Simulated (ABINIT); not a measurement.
Here is an ABINIT 10.8.3 (patched build) calculation.

File run.abi:

```
ndtset 3

pp_dirpath "./"
pseudos "Au.upf, Cu.upf, Ni.upf"

acell 3*1.0
rprim
     5.1888532878     0.0000000000     0.0000000000
    -2.5944266439     4.4936787636     0.0000000000
     0.0000000000     0.0000000000    11.9827138927
ntypat 3
znucl 79 29 28
natom 3
typat 1 2 3
xred
            1/3            2/3   0.9978560000
            0.0            0.0   0.3509230000
            2/3            1/3   0.6512210000

ecut 46.0

ngkpt 12 12 4
nshiftk 1
shiftk 0.0 0.0 0.5
istwfk *1

ixc 11

occopt 4
tsmear 0.00367493

nsppol 2
spinat
     0.0000000000     0.0000000000     0.0000000000
     0.0000000000     0.0000000000     0.6000000000
     0.0000000000     0.0000000000     1.0000000000

nstep 80

iomode 3
prteig 0
prtebands 0

nband1 34
tolvrs1 1.0e-12
prtden1 1
prtwf1 0
kptopt1 1

iscf2 -3
getden2 1
nband2 40
nbdbuf2 4
tolwfr2 1.0e-12
nstep2 120
prtden2 0
kptopt2 1

optdriver3 8
wfk_task3 "wfk_optics_fullbz"
getwfk3 2
nband3 36
kptopt3 1
prtevk3 1
inclvkb3 2
```

optic.abi

```
&FILES
 ddkfile_1 = 'runo_DS3_1_EVK.nc',
 ddkfile_2 = 'runo_DS3_2_EVK.nc',
 ddkfile_3 = 'runo_DS3_3_EVK.nc',
 wfkfile = 'runo_DS3_WFK.nc'
/
&PARAMETERS
 broadening = 0.001837,
 domega = 0.002,
 maxomega = 0.8,
 scissor = 0.000000,
 tolerance = 0.002
/
&COMPUTATIONS
 num_lin_comp = 2,
 lin_comp = 11,33,
 num_nonlin_comp = 0
/
```

Potentials or basis: PseudoDojo NC SR PBE v0.4.1 standard.

Launch:

```bash
$ mpirun --bind-to none -np 4 abinit run.abi > log 2>&1
$ optic optic.abi > optic.log 2>&1
```

(1) What does it give for the site moments?

(2) What does it give for the net moment?

(3) What does it give for the pressure?

(4) Predict the largest force.

Results:

(1) Au -0.01; Cu -0.00; Ni +0.36 μB.

(2) 0.31 μB per cell.

(3) 0.7 GPa.

(4) 0.023 eV/Å.

Caveat: small starting moments can end in a higher magnetic state in this program.

Cost: the ABINIT run behind this (3 atoms in its input) took 9.9 min of wall time on 4 MPI ranks of Arm Neoverse V2. The host was shared with other jobs, which can slow a run.
